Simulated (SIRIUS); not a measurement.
Here is a SIRIUS 7.12.0 calculation.

File sirius.json:

```json
{
  "control": {
    "processing_unit": "cpu",
    "std_evp_solver_name": "lapack",
    "gen_evp_solver_name": "lapack",
    "verbosity": 2,
    "print_forces": true,
    "ortho_rf": true,
    "use_second_variation": true,
    "rmt_max": 3.0,
    "num_bands_to_print": 24,
    "save_wf": true
  },
  "parameters": {
    "electronic_structure_method": "full_potential_lapwlo",
    "xc_functionals": ["XC_LDA_X", "XC_LDA_C_PW"],
    "core_relativity": "dirac",
    "valence_relativity": "iora",
    "num_fv_states": 52,
    "smearing": "fermi_dirac",
    "smearing_width": 0.0018374661,
    "pw_cutoff": 26,
    "gk_cutoff": 4.97,
    "lmax_apw": 13,
    "lmax_rho": 8,
    "lmax_pot": 8,
    "num_mag_dims": 0,
    "auto_rmt": 0,
    "ngridk": [7, 7, 7],
    "shiftk": [0, 0, 0],
    "num_dft_iter": 80,
    "energy_tol": 1e-07,
    "density_tol": 1e-05,
    "use_symmetry": true
  },
  "settings": {"tol_ne": 1e-10},
  "iterative_solver": {"type": "exact"},
  "mixer": {"type": "anderson", "beta": 0.5, "max_history": 8},
  "unit_cell": {
    "lattice_vectors": [[7.8527210061, 0.0, 0.0], [0.0, 7.8527210061, 0.0], [0.0, 0.0, 7.8527210061]],
    "atom_types": ["Hf", "O", "Pb"],
    "atom_files": {"Hf": "Hf.json", "O": "O.json", "Pb": "Pb.json"},
    "atoms": {"Hf": [[0.5, 0.5, 0.5]], "O": [[0.5, 0.5, 0.0], [0.5, 0.0, 0.5], [0.0, 0.5, 0.5]], "Pb": [[0.0, 0.0, 0.0]]}
  }
}
```

Contents of Hf.json:

```json
{
  "name": "hafnium",
  "symbol": "Hf",
  "number": 72,
  "mass": 178.49,
  "rmin": 1e-06,
  "rmt": 2.41,
  "nrmt": 800,
  "rinf": 17.22,
  "core": "1s2s2p3s3p3d4s4p4d",
  "valence": [
    {"basis": [{"enu": 0.02, "dme": 0, "n": 0, "auto": 0}, {"enu": 0.02, "dme": 1, "n": 0, "auto": 0}]},
    {"l": 0, "n": 1, "basis": [{"enu": 0.12, "dme": 0, "n": 0, "auto": 0}]},
    {"l": 1, "n": 2, "basis": [{"enu": 0.12, "dme": 0, "n": 0, "auto": 0}]},
    {"l": 2, "n": 3, "basis": [{"enu": 0.12, "dme": 0, "n": 0, "auto": 0}]},
    {"l": 3, "n": 4, "basis": [{"enu": 0.12, "dme": 0, "n": 0, "auto": 0}]},
    {"l": 4, "n": 5, "basis": [{"enu": 0.12, "dme": 0, "n": 0, "auto": 0}]}
  ],
  "lo": [
    {"l": 0, "basis": [{"enu": 0.12, "dme": 0, "n": 0, "auto": 0}, {"enu": 0.12, "dme": 1, "n": 0, "auto": 0}]},
    {
      "l": 0,
      "basis": [{"enu": -2.2307, "dme": 0, "n": 5, "auto": 1}, {"enu": -2.2307, "dme": 1, "n": 5, "auto": 1}]
    },
    {
      "l": 0,
      "basis": [{"enu": -2.2307, "dme": 1, "n": 5, "auto": 1}, {"enu": 0.12, "dme": 0, "n": 0, "auto": 0}]
    },
    {"l": 0, "basis": [{"enu": 0.12, "dme": 0, "n": 0, "auto": 0}, {"enu": 2.8748, "dme": 0, "n": 0, "auto": 0}]},
    {"l": 1, "basis": [{"enu": 0.12, "dme": 0, "n": 0, "auto": 0}, {"enu": 0.12, "dme": 1, "n": 0, "auto": 0}]},
    {
      "l": 1,
      "basis": [{"enu": -1.083, "dme": 0, "n": 5, "auto": 1}, {"enu": -1.083, "dme": 1, "n": 5, "auto": 1}]
    },
    {"l": 1, "basis": [{"enu": -1.083, "dme": 1, "n": 5, "auto": 1}, {"enu": 0.12, "dme": 0, "n": 0, "auto": 0}]},
    {"l": 1, "basis": [{"enu": 0.12, "dme": 0, "n": 0, "auto": 0}, {"enu": 3.288, "dme": 0, "n": 0, "auto": 0}]},
    {"l": 2, "basis": [{"enu": 0.12, "dme": 0, "n": 0, "auto": 0}, {"enu": 0.12, "dme": 1, "n": 0, "auto": 0}]},
    {"l": 2, "basis": [{"enu": 0.12, "dme": 1, "n": 0, "auto": 0}, {"enu": 0.12, "dme": 2, "n": 0, "auto": 0}]},
    {"l": 2, "basis": [{"enu": 0.12, "dme": 0, "n": 0, "auto": 0}, {"enu": 2.8059, "dme": 0, "n": 0, "auto": 0}]},
    {"l": 3, "basis": [{"enu": 0.12, "dme": 0, "n": 0, "auto": 0}, {"enu": 0.12, "dme": 1, "n": 0, "auto": 0}]},
    {
      "l": 3,
      "basis": [{"enu": -0.4073, "dme": 0, "n": 4, "auto": 1}, {"enu": -0.4073, "dme": 1, "n": 4, "auto": 1}]
    },
    {
      "l": 3,
      "basis": [{"enu": -0.4073, "dme": 1, "n": 4, "auto": 1}, {"enu": 0.12, "dme": 0, "n": 0, "auto": 0}]
    },
    {"l": 3, "basis": [{"enu": 0.12, "dme": 0, "n": 0, "auto": 0}, {"enu": 4.1144, "dme": 0, "n": 0, "auto": 0}]},
    {"l": 4, "basis": [{"enu": 0.12, "dme": 0, "n": 0, "auto": 0}, {"enu": 0.12, "dme": 1, "n": 0, "auto": 0}]},
    {"l": 4, "basis": [{"enu": 0.12, "dme": 0, "n": 0, "auto": 0}, {"enu": 3.4257, "dme": 0, "n": 0, "auto": 0}]}
  ],
  "free_atom": [... radial grid and density of the free atom, the start of the SCF ...]
}
```

File O.json:

```json
{
  "name": "oxygen",
  "symbol": "O",
  "number": 8,
  "mass": 15.9994,
  "rmin": 1e-06,
  "rmt": 1.45,
  "nrmt": 800,
  "rinf": 11.55,
  "core": "1s",
  "valence": [
    {"basis": [{"enu": 0.02, "dme": 0, "n": 0, "auto": 0}, {"enu": 0.02, "dme": 1, "n": 0, "auto": 0}]},
    {"l": 0, "n": 1, "basis": [{"enu": -0.0972, "dme": 0, "n": 0, "auto": 0}]},
    {"l": 1, "n": 2, "basis": [{"enu": 0.12, "dme": 0, "n": 0, "auto": 0}]},
    {"l": 2, "n": 3, "basis": [{"enu": 0.12, "dme": 0, "n": 0, "auto": 0}]},
    {"l": 3, "n": 4, "basis": [{"enu": 0.12, "dme": 0, "n": 0, "auto": 0}]}
  ],
  "lo": [
    {
      "l": 0,
      "basis": [{"enu": -0.0972, "dme": 0, "n": 0, "auto": 0}, {"enu": -0.0972, "dme": 1, "n": 0, "auto": 0}]
    },
    {
      "l": 0,
      "basis": [{"enu": -0.0972, "dme": 1, "n": 0, "auto": 0}, {"enu": -0.0972, "dme": 2, "n": 0, "auto": 0}]
    },
    {
      "l": 0,
      "basis": [{"enu": -0.0972, "dme": 0, "n": 0, "auto": 0}, {"enu": 5.6103, "dme": 0, "n": 0, "auto": 0}]
    },
    {"l": 1, "basis": [{"enu": 0.12, "dme": 0, "n": 0, "auto": 0}, {"enu": 0.12, "dme": 1, "n": 0, "auto": 0}]},
    {"l": 1, "basis": [{"enu": 0.12, "dme": 1, "n": 0, "auto": 0}, {"enu": 0.12, "dme": 2, "n": 0, "auto": 0}]},
    {"l": 1, "basis": [{"enu": 0.12, "dme": 0, "n": 0, "auto": 0}, {"enu": 6.6836, "dme": 0, "n": 0, "auto": 0}]},
    {"l": 2, "basis": [{"enu": 0.12, "dme": 0, "n": 0, "auto": 0}, {"enu": 0.12, "dme": 1, "n": 0, "auto": 0}]},
    {"l": 2, "basis": [{"enu": 0.12, "dme": 1, "n": 0, "auto": 0}, {"enu": 0.12, "dme": 2, "n": 0, "auto": 0}]},
    {"l": 2, "basis": [{"enu": 0.12, "dme": 0, "n": 0, "auto": 0}, {"enu": 7.5397, "dme": 0, "n": 0, "auto": 0}]},
    {"l": 3, "basis": [{"enu": 0.12, "dme": 0, "n": 0, "auto": 0}, {"enu": 0.12, "dme": 1, "n": 0, "auto": 0}]}
  ],
  "free_atom": [... radial grid and density of the free atom, the start of the SCF ...]
}
```

The input Pb.json:

```json
{
  "name": "lead",
  "symbol": "Pb",
  "number": 82,
  "mass": 207.2,
  "rmin": 1e-06,
  "rmt": 2.41,
  "nrmt": 800,
  "rinf": 17.22,
  "core": "1s2s2p3s3p3d4s4p4d",
  "valence": [
    {"basis": [{"enu": 0.02, "dme": 0, "n": 0, "auto": 0}, {"enu": 0.02, "dme": 1, "n": 0, "auto": 0}]},
    {"l": 0, "n": 1, "basis": [{"enu": 0.0127, "dme": 0, "n": 0, "auto": 0}]},
    {"l": 1, "n": 2, "basis": [{"enu": 0.12, "dme": 0, "n": 0, "auto": 0}]},
    {"l": 2, "n": 3, "basis": [{"enu": 0.12, "dme": 0, "n": 0, "auto": 0}]},
    {"l": 3, "n": 4, "basis": [{"enu": 0.12, "dme": 0, "n": 0, "auto": 0}]},
    {"l": 4, "n": 5, "basis": [{"enu": 0.12, "dme": 0, "n": 0, "auto": 0}]}
  ],
  "lo": [
    {
      "l": 0,
      "basis": [{"enu": 0.0127, "dme": 0, "n": 0, "auto": 0}, {"enu": 0.0127, "dme": 1, "n": 0, "auto": 0}]
    },
    {
      "l": 0,
      "basis": [{"enu": -5.0261, "dme": 0, "n": 5, "auto": 1}, {"enu": -5.0261, "dme": 1, "n": 5, "auto": 1}]
    },
    {
      "l": 0,
      "basis": [{"enu": -5.0261, "dme": 1, "n": 5, "auto": 1}, {"enu": 0.0127, "dme": 0, "n": 0, "auto": 0}]
    },
    {
      "l": 0,
      "basis": [{"enu": 0.0127, "dme": 0, "n": 0, "auto": 0}, {"enu": 2.7674, "dme": 0, "n": 0, "auto": 0}]
    },
    {"l": 1, "basis": [{"enu": 0.12, "dme": 0, "n": 0, "auto": 0}, {"enu": 0.12, "dme": 1, "n": 0, "auto": 0}]},
    {
      "l": 1,
      "basis": [{"enu": -2.8946, "dme": 0, "n": 5, "auto": 1}, {"enu": -2.8946, "dme": 1, "n": 5, "auto": 1}]
    },
    {
      "l": 1,
      "basis": [{"enu": -2.8946, "dme": 1, "n": 5, "auto": 1}, {"enu": 0.12, "dme": 0, "n": 0, "auto": 0}]
    },
    {"l": 1, "basis": [{"enu": 0.12, "dme": 0, "n": 0, "auto": 0}, {"enu": 3.288, "dme": 0, "n": 0, "auto": 0}]},
    {"l": 2, "basis": [{"enu": 0.12, "dme": 0, "n": 0, "auto": 0}, {"enu": 0.12, "dme": 1, "n": 0, "auto": 0}]},
    {
      "l": 2,
      "basis": [{"enu": -0.5287, "dme": 0, "n": 5, "auto": 1}, {"enu": -0.5287, "dme": 1, "n": 5, "auto": 1}]
    },
    {
      "l": 2,
      "basis": [{"enu": -0.5287, "dme": 1, "n": 5, "auto": 1}, {"enu": 0.12, "dme": 0, "n": 0, "auto": 0}]
    },
    {"l": 2, "basis": [{"enu": 0.12, "dme": 0, "n": 0, "auto": 0}, {"enu": 3.7012, "dme": 0, "n": 0, "auto": 0}]},
    {"l": 3, "basis": [{"enu": 0.12, "dme": 0, "n": 0, "auto": 0}, {"enu": 0.12, "dme": 1, "n": 0, "auto": 0}]},
    {
      "l": 3,
      "basis": [{"enu": -4.6574, "dme": 0, "n": 4, "auto": 1}, {"enu": -4.6574, "dme": 1, "n": 4, "auto": 1}]
    },
    {
      "l": 3,
      "basis": [{"enu": -4.6574, "dme": 1, "n": 4, "auto": 1}, {"enu": 0.12, "dme": 0, "n": 0, "auto": 0}]
    },
    {"l": 3, "basis": [{"enu": 0.12, "dme": 0, "n": 0, "auto": 0}, {"enu": 4.1144, "dme": 0, "n": 0, "auto": 0}]},
    {"l": 4, "basis": [{"enu": 0.12, "dme": 0, "n": 0, "auto": 0}, {"enu": 0.12, "dme": 1, "n": 0, "auto": 0}]},
    {"l": 4, "basis": [{"enu": 0.12, "dme": 0, "n": 0, "auto": 0}, {"enu": 3.4257, "dme": 0, "n": 0, "auto": 0}]}
  ],
  "free_atom": [... radial grid and density of the free atom, the start of the SCF ...]
}
```

File sirius_start.json:

```json
{
  "control": {
    "processing_unit": "cpu",
    "std_evp_solver_name": "lapack",
    "gen_evp_solver_name": "lapack",
    "verbosity": 1,
    "print_forces": false,
    "ortho_rf": true,
    "use_second_variation": true,
    "rmt_max": 3.0,
    "num_bands_to_print": 24,
    "save_wf": false
  },
  "parameters": {
    "electronic_structure_method": "full_potential_lapwlo",
    "xc_functionals": ["XC_LDA_X", "XC_LDA_C_PW"],
    "core_relativity": "dirac",
    "valence_relativity": "iora",
    "num_fv_states": 52,
    "smearing": "fermi_dirac",
    "smearing_width": 0.0055123983,
    "pw_cutoff": 26,
    "gk_cutoff": 3.97,
    "lmax_apw": 13,
    "lmax_rho": 8,
    "lmax_pot": 8,
    "num_mag_dims": 0,
    "auto_rmt": 0,
    "ngridk": [3, 3, 3],
    "shiftk": [0, 0, 0],
    "num_dft_iter": 30,
    "energy_tol": 0.01,
    "density_tol": 0.05,
    "use_symmetry": true
  },
  "settings": {"tol_ne": 1e-10},
  "iterative_solver": {"type": "exact"},
  "mixer": {"type": "anderson", "beta": 0.5, "max_history": 8},
  "unit_cell": {
    "lattice_vectors": [[7.8527210061, 0.0, 0.0], [0.0, 7.8527210061, 0.0], [0.0, 0.0, 7.8527210061]],
    "atom_types": ["Hf", "O", "Pb"],
    "atom_files": {"Hf": "Hf.json", "O": "O.json", "Pb": "Pb.json"},
    "atoms": {"Hf": [[0.5, 0.5, 0.5]], "O": [[0.5, 0.5, 0.0], [0.5, 0.0, 0.5], [0.0, 0.5, 0.5]], "Pb": [[0.0, 0.0, 0.0]]}
  }
}
```

The input sirius_bands.json:

```json
{
  "control": {
    "processing_unit": "cpu",
    "std_evp_solver_name": "lapack",
    "gen_evp_solver_name": "lapack",
    "verbosity": 2,
    "print_forces": true,
    "ortho_rf": true,
    "use_second_variation": true,
    "rmt_max": 3.0,
    "num_bands_to_print": 24,
    "save_wf": true
  },
  "parameters": {
    "electronic_structure_method": "full_potential_lapwlo",
    "xc_functionals": ["XC_LDA_X", "XC_LDA_C_PW"],
    "core_relativity": "dirac",
    "valence_relativity": "iora",
    "num_fv_states": 52,
    "smearing": "fermi_dirac",
    "smearing_width": 0.0018374661,
    "pw_cutoff": 26,
    "gk_cutoff": 4.97,
    "lmax_apw": 13,
    "lmax_rho": 8,
    "lmax_pot": 8,
    "num_mag_dims": 0,
    "auto_rmt": 0,
    "ngridk": [7, 7, 7],
    "shiftk": [0, 0, 0],
    "num_dft_iter": 80,
    "energy_tol": 1e-07,
    "density_tol": 1e-05,
    "use_symmetry": true
  },
  "settings": {"tol_ne": 1e-10},
  "iterative_solver": {"type": "exact"},
  "mixer": {"type": "anderson", "beta": 0.5, "max_history": 8},
  "unit_cell": {
    "lattice_vectors": [[7.8527210061, 0.0, 0.0], [0.0, 7.8527210061, 0.0], [0.0, 0.0, 7.8527210061]],
    "atom_types": ["Hf", "O", "Pb"],
    "atom_files": {"Hf": "Hf.json", "O": "O.json", "Pb": "Pb.json"},
    "atoms": {"Hf": [[0.5, 0.5, 0.5]], "O": [[0.5, 0.5, 0.0], [0.5, 0.0, 0.5], [0.0, 0.5, 0.5]], "Pb": [[0.0, 0.0, 0.0]]}
  },
  "kpoints_rel": {"G": [0.0, 0.0, 0.0], "M": [0.5, 0.5, 0.0], "R": [0.5, 0.5, 0.5], "X": [0.0, 0.5, 0.0]},
  "kpoints_path": ["G", "X", "M", "G", "R", "X"]
}
```

Potentials or basis: all-electron FP-LAPW, apw+lo standard.

Run with:

```sh
$ OMP_NUM_THREADS=1 sirius.scf --input=sirius_start.json --output=start.json
$ OMP_NUM_THREADS=1 sirius.scf --input=sirius.json --output=output.json --task=1
$ OMP_NUM_THREADS=1 sirius.scf --input=sirius_bands.json --output=bands_out.json --task=2
```

Estimate the band gap on the k mesh.

2.59 eV, indirect (least direct gap 2.73 eV).

What does it give for the band gap along the path?

2.30 eV, indirect (least direct gap 2.36 eV).

Levels at the corners of the path, in eV from the valence-band top:
| point | band 36 | band 37 | band 38 | band 39 | band 40 | band 41 | band 42 | band 43 | band 44 | band 45 |
| --- | --- | --- | --- | --- | --- | --- | --- | --- | --- | --- |
| Γ | -0.95 | -0.95 | -0.39 | -0.39 | -0.39 | 4.07 | 4.07 | 4.07 | 6.35 | 6.35 |
| X | -1.71 | -1.19 | -0.42 | -0.42 | -0.06 | 2.30 | 4.13 | 5.10 | 5.10 | 7.07 |
| M | -2.05 | -2.05 | -1.61 | -0.97 | 0.00 | 4.25 | 4.38 | 4.38 | 6.39 | 6.39 |
| Γ | -0.95 | -0.95 | -0.39 | -0.39 | -0.39 | 4.07 | 4.07 | 4.07 | 6.35 | 6.35 |
| R | -3.84 | -3.84 | -0.02 | -0.02 | -0.02 | 5.63 | 5.63 | 5.63 | 7.86 | 7.86 |
| X | -1.71 | -1.19 | -0.42 | -0.42 | -0.06 | 2.30 | 4.13 | 5.10 | 5.10 | 7.07 |

Caveat: spin-orbit coupling is left out, which as a rule narrows the gap of such compounds by several tenths of an eV; the mesh misses the band edges, which the band path finds closer together.

Time and hardware: the LDA band structure behind this (5 atoms in its input) took 20 min of wall time on one thread of Arm Neoverse V1. The host was shared with other jobs.
